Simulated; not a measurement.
**ZrCl$_{4}$ (P2/c) at 2 levels of theory**

One geometry, relaxed with PBE; plane waves with PAW potentials, scalar-relativistic. No spin polarisation. Gaps are the least over mesh and band path; pressure is positive in compression.

```cif
data_structure
_symmetry_space_group_name_H-M 'P2/c'
_symmetry_Int_Tables_number 13
_cell_length_a 6.9395
_cell_length_b 8.1585
_cell_length_c 6.3602
_cell_angle_alpha 90.000
_cell_angle_beta 107.668
_cell_angle_gamma 90.000
_cell_volume 343.11
loop_
_atom_site_label
_atom_site_type_symbol
_atom_site_symmetry_multiplicity
_atom_site_Wyckoff_symbol
_atom_site_fract_x
_atom_site_fract_y
_atom_site_fract_z
_atom_site_occupancy
Zr1 Zr 2 e 0.00000 0.15172 0.25000 1
Cl1 Cl 4 g 0.20692 0.09769 0.99451 1
Cl2 Cl 4 g 0.76409 0.33537 0.03480 1
```

```
level  cutoff (eV)  k mesh  gap (eV)  pressure (GPa)
  PBE          420   4×4×4      3.71             0.0
```

Problem. What comes out on the same cell with LDA?

Solution.
| level | cutoff (eV) | k mesh | gap (eV) | pressure (GPa) |
| --- | --- | --- | --- | --- |
| LDA | 420 | 4×4×4 | 3.61 | -2.6 |

The cell holds layers, chains or molecules and no dispersion correction was added, so their binding is poorly described.

It was relaxed from a cell as deposited in COD.

Wall-clock times with 10 atoms in the input, where recorded: PBE cell relaxation, 2.8 min; LDA single point, 8 min; PBE single point, 8.6 min. They ran on one thread of AMD EPYC (Zen 3). This isn't a like-for-like benchmark. The hosts were shared, so the times are rough. The program was a development build.
